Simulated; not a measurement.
# FeCu2GeS4: the cost of one run

Method: DFT, PBE+U, plane waves, PAW.

## Step 1: The system as given

The structure is tetragonal, space group I-42m (No. 121). The conventional cell has a = 5.325 Å, b = 5.325 Å, c = 10.510 Å, α = 90.00°, β = 90.00°, γ = 90.00°. Fe (site symmetry -42m) has 4 S at 2.35 Å as nearest neighbours. Around Cu (site symmetry -4) lie 4 S at 2.30 Å. Ge (site symmetry -42m) is surrounded by 4 S at 2.24 Å. Around S (site symmetry m) lie 1 Ge at 2.24 Å and 2 Cu at 2.30 Å and 1 Fe at 2.35 Å.

Structure file:

```xyz
16
Lattice="-5.3250 5.3250 10.5100 2.6625 -2.6625 5.2550 2.6625 2.6625 -5.2550" Properties=species:S:1:pos:R:3 pbc="T T T"
Fe    0.0000    0.0000    0.0000
Cu    0.0000    2.6625    2.6275
Cu    2.6625    0.0000    2.6275
Ge    0.0000    0.0000    5.2550
S     1.3792    1.3792   -1.3085
S    -1.2833    1.2833    6.5635
S     1.2833    1.2833    3.9465
S     1.2833   -1.2833    6.5635
Fe   -2.6625    2.6625    5.2550
Cu   -2.6625    5.3250    7.8825
Cu    0.0000    2.6625    7.8825
Ge   -2.6625    2.6625   10.5100
S    -1.2833    4.0417    3.9465
S    -3.9458    3.9458   11.8185
S    -1.3792    3.9458    9.2015
S    -1.3792    1.3792   11.8185
```

## Step 2: Start: parallel

Contents of input.yaml:

```yaml
crystal:
  lattice:
    - [-5.325, 5.325, 10.51]
    - [2.6625, -2.6625, 5.255]
    - [2.6625, 2.6625, -5.255]
  atoms:
    - { symbol: Fe, position: [0.0, 0.0, 0.0], spin: 4.0 }
    - { symbol: Cu, position: [0.375, 0.25, 0.5] }
    - { symbol: Cu, position: [0.125, 0.75, 0.5] }
    - { symbol: Ge, position: [0.25, 0.5, 0.0] }
    - { symbol: S, position: [0.06725, 0.1345, 0.518] }
    - { symbol: S, position: [0.43275, 0.3835, 0.0] }
    - { symbol: S, position: [0.30825, 0.6165, 0.482] }
    - { symbol: S, position: [0.19175, 0.8655, 0.0] }
    - { symbol: Fe, position: [0.5, 0.0, 0.0], spin: 4.0 }
    - { symbol: Cu, position: [0.875, 0.25, 0.5] }
    - { symbol: Cu, position: [0.625, 0.75, 0.5] }
    - { symbol: Ge, position: [0.75, 0.5, 0.0] }
    - { symbol: S, position: [0.56725, 0.1345, 0.518] }
    - { symbol: S, position: [0.93275, 0.3835, 0.0] }
    - { symbol: S, position: [0.80825, 0.6165, 0.482] }
    - { symbol: S, position: [0.69175, 0.8655, 0.0] }
  symmetry: { tolerance: 0.0003 }
hamiltonian:
  xc: pbe
  pseudopotentials: { kind: paw }
  hubbard: { sites: [{ species: Fe, l: d, u_eff: 4.0 }] }
basis:
  ecutwfc: 420
magnetization:
  spin_polarized: true
scf:
  occupations: { method: fermi_dirac, width: 0.05 }
kpoints:
  mp_grid: { grid: [3, 6, 6], shift: [0, 0, 0] }
output:
  forces: true
  stress: true
  eigenvalues: true
```

Started as:

```sh
dft run input.yaml --threads 2 --pin off --max-ram 5120MiB --backend cpu --events-out ev --progress --plain --runs-dir out
```

Q: Estimate wall time and peak memory on 2 threads of Intel Xeon 6975P-C (Granite Rapids), shared host.

About 3.5 min, with a peak of 2.2 GiB.
